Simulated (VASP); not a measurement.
Here is a VASP 6.6.1 calculation.

INCAR

```
  ALGO = Normal
  EDIFF = 1E-7
  ENCUT = 520
  ISIF = 2
  ISMEAR = 0
  LASPH = T
  LCHARG = F
  LMIXTAU = T
  LREAL = F
  LWAVE = F
  METAGGA = R2SCAN
  NELM = 80
  PREC = Accurate
  SIGMA = 0.02
```

The input KPOINTS:

```
k-points
0
Gamma
  12 12 6
```

Contents of POSCAR:

```
GaAs
1.0
    3.9908800000      0.0000000000      0.0000000000
   -1.9954400000      3.4562000000      0.0000000000
    0.0000000000      0.0000000000      6.5797500000
Ga As
2 2
Direct
    0.3333300000      0.6666700000      0.0000100000
    0.6666700000      0.3333300000      0.5000100000
    0.3333300000      0.6666700000      0.3739900000
    0.6666700000      0.3333300000      0.8739900000
```

Contents of KPOINTS_OPT:

```
path GMKGALHA,LM,KH
15
line-mode
reciprocal
 0.0000000000  0.0000000000  0.0000000000  G
 0.5000000000  0.0000000000  0.0000000000  M

 0.5000000000  0.0000000000  0.0000000000  M
 0.3333333333  0.3333333333  0.0000000000  K

 0.3333333333  0.3333333333  0.0000000000  K
 0.0000000000  0.0000000000  0.0000000000  G

 0.0000000000  0.0000000000  0.0000000000  G
 0.0000000000  0.0000000000  0.5000000000  A

 0.0000000000  0.0000000000  0.5000000000  A
 0.5000000000  0.0000000000  0.5000000000  L

 0.5000000000  0.0000000000  0.5000000000  L
 0.3333333333  0.3333333333  0.5000000000  H

 0.3333333333  0.3333333333  0.5000000000  H
 0.0000000000  0.0000000000  0.5000000000  A

 0.5000000000  0.0000000000  0.5000000000  L
 0.5000000000  0.0000000000  0.0000000000  M

 0.3333333333  0.3333333333  0.0000000000  K
 0.3333333333  0.3333333333  0.5000000000  H
```

Potentials or basis: VASP PAW PBE potentials, release 64 (Ga_d, As).

Command:

```console
$ cat potpaw_PBE.64/Ga_d/POTCAR potpaw_PBE.64/As/POTCAR > POTCAR
$ mpirun -np 1 vasp_std > vasp.out
```

**Question.** Estimate the largest force.

**Answer.** 0.005 eV/Å.

**Question.** Predict the pressure.

**Answer.** 0.3 GPa.

**Question.** Predict the band gap along the path.

**Answer.** 0.97 eV, direct.

Stress tensor (GPa, compression positive):
```
0.27 0.00 0.00
0.00 0.28 0.00
0.00 0.00 0.35
```

Caveat: the PAW data sets were made with another functional, which shifts forces and pressure a little. r2SCAN opens gaps a little over a GGA but as a rule still falls short of measured ones.

The r2SCAN band structure behind this (4 atoms in its input) took 19 min on one MPI rank of Intel Xeon 6975P-C (Granite Rapids). The host was shared, so the time is rough.
